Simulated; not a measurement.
A 6-atom cell of WTe₂ (P6_3/mmc) from a materials database, relaxed with r2SCAN+rVV10 in a plane-wave code. It is hexagonal, P6_3/mmc (No. 194); conventional cell a = 3.539 Å, c = 14.206 Å, 25.68 Å³ an atom. Te has 3 W at 2.72 Å; W has 6 Te at 2.72 Å.

The axes x, y and z are those of this cell:
```xyz
6
Lattice="3.5392 0.0000 0.0000 -1.7696 3.0650 0.0000 0.0000 0.0000 14.2059" Properties=species:S:1:pos:R:3 pbc="T T T"
Te    0.0000    2.0434   12.4539
Te    1.7696    1.0217    1.7520
Te    1.7696    1.0217    5.3509
Te    0.0000    2.0434    8.8550
W     0.0000    2.0434    3.5515
W     1.7696    1.0217   10.6545
```

Unstrained: PBE gives an indirect gap of 0.870 eV, from K to Γ–K (0.58 of the way from Γ); the least direct gap is 0.975 eV at K. With r2SCAN the valence top lies at K and the conduction bottom at Γ–K (0.58 of the way from Γ), 0.979 eV higher; the smallest vertical gap, at K, is 1.075 eV. The HSE06 gap is indirect, 1.245 eV (K to Γ–K (0.58 of the way from Γ)), below the direct gap of 1.371 eV at K. Meshes: PBE 12×12×2, r2SCAN 12×12×2, HSE06 6×6×2. Strains are changes of length per length. After each strain the atoms were relaxed again with r2SCAN+rVV10 within the symmetry that the strain leaves, so tilts or polar shifts that break it weren't tested; points keep the names that they have in the unstrained zone. Calculated for a static, non-magnetic cell.

Problem. Apply isotropic +5.42 % on every length. How far does the gap move, against the unstrained cell?

Solution. PBE: the gap goes from 0.870 to 0.356 eV (-0.514 eV); the edges go from K → Γ–K (0.58) to Γ → K. r2SCAN: the gap goes from 0.979 to 0.437 eV (-0.542 eV); the edges go from K → Γ–K (0.58) to Γ → K. HSE06: the gap goes from 1.245 to 0.705 eV (-0.540 eV); the edges go from K → Γ–K (0.58) to Γ → K.

Problem. Estimate what uniaxial -4.62 % along y, other directions held does to the gap.

Solution. PBE: the gap goes from 0.870 to 0.706 eV (-0.164 eV); the edges go from K → Γ–K (0.58) to Γ–K (0.98) → (0.188, 0.201, 0). r2SCAN: the gap goes from 0.979 to 0.821 eV (-0.158 eV); the edges go from K → Γ–K (0.58) to Γ–K (0.98) → (0.188, 0.201, 0). HSE06: the gap goes from 1.245 to 1.079 eV (-0.166 eV); the edges go from K → Γ–K (0.58) to Γ–K (0.98) → (0.188, 0.201, 0).

Problem. Apply isotropic +0.76 % on every length. How far does the gap move, against the unstrained cell?

Solution. PBE: the gap goes from 0.870 to 0.898 eV (+0.028 eV); the edges go from K → Γ–K (0.58) to Γ → K. r2SCAN: the gap goes from 0.979 to 1.002 eV (+0.023 eV); the edges go from K → Γ–K (0.58) to Γ → K. HSE06: the gap goes from 1.245 to 1.295 eV (+0.050 eV); it turns from indirect (K → Γ–K (0.58)) to direct (K).

Spin-orbit coupling is left out, which matters wherever the heavy atoms make up the band edges.

Where an edge lies off the special points, it is a point of the mesh or the k point where a search put PBE's edge or least direct gap, reused for the other functionals, whose own edges may lie a little apart.

Coordinates of k points refer to the reciprocal vectors of the primitive cell of the runs.

The meshes of the hybrids are coarse, so their gaps aren't converged to the digits shown.

Wall time of the runs with 6 atoms in the input: PBE single point (4 runs), 5 to 12 s each; r2SCAN single point (4 runs), 10 to 21 s each; HSE06 single point (4 runs), 2.1 to 3.1 min each. They ran on 4 threads of Arm Neoverse V1. Launch command: `dft run input.yaml --threads 4 --pin off --max-ram 4608MiB --backend cpu --events-out ev --progress --plain --runs-dir out`. Each time covers all that its run computed. The hosts were shared with other jobs. The program was a development build.
